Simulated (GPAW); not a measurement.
The system is YSb.

```
Sb Y
1.0
     0.00000    3.09500    3.09500
     3.09500    0.00000    3.09500
     3.09500    3.09500    0.00000
Sb Y
1 1
Direct
  0.00000 0.00000 0.00000
  0.50000 0.50000 0.50000
```

| Item | Value |
| --- | --- |
| Program | GPAW 26.7.0 |
| Task | relaxation of cell and atoms |
| Functional | PBEsol |
| Potentials or basis | PAW data sets generated in the run's folder for this functional |
| Cutoff | 600 eV |
| Basis | pw |
| k mesh | 8 × 8 × 8 |
| Occupations | fermi-dirac, width 0.05 eV |
| Spin | no spin polarisation |

At the start: pressure -2.3 GPa; volume 29.65 Å³/atom.

Q: How do energy, volume and symmetry change on relaxing?

A: Over 3 steps the energy falls by 8.1 meV/atom and the volume is 28.50 Å³/atom (-3.9 %); space group Fm-3m (No. 225, to 0.05 Å).

Step by step:
| step | energy change (eV) | largest force (eV/Å) | pressure (GPa) | volume (Å³) |
| --- | --- | --- | --- | --- |
| 1 | 0.0000 | 0.0000 | -2.35 | 59.29 |
| 2 | -0.0070 | 0.0000 | -1.81 | 58.75 |
| 3 | -0.0163 | 0.0000 | 0.08 | 56.99 |

Final structure:
```yaml
crystal:
  lattice:
    - [0.00000, 3.05443, 3.05443]
    - [3.05443, 0.00000, 3.05443]
    - [3.05443, 3.05443, 0.00000]
  atoms:
    - { symbol: Sb, position: [0.00000, 0.00000, 0.00000] }
    - { symbol: Y, position: [0.50000, 0.50000, 0.50000] }
```

Caveat: the real-space grid changes only in steps as the cell moves.

Cost: the PBEsol cell relaxation behind this (2 atoms in its input) took 62 s (wall time) on one thread of Arm Neoverse V2. The host was shared with other jobs.
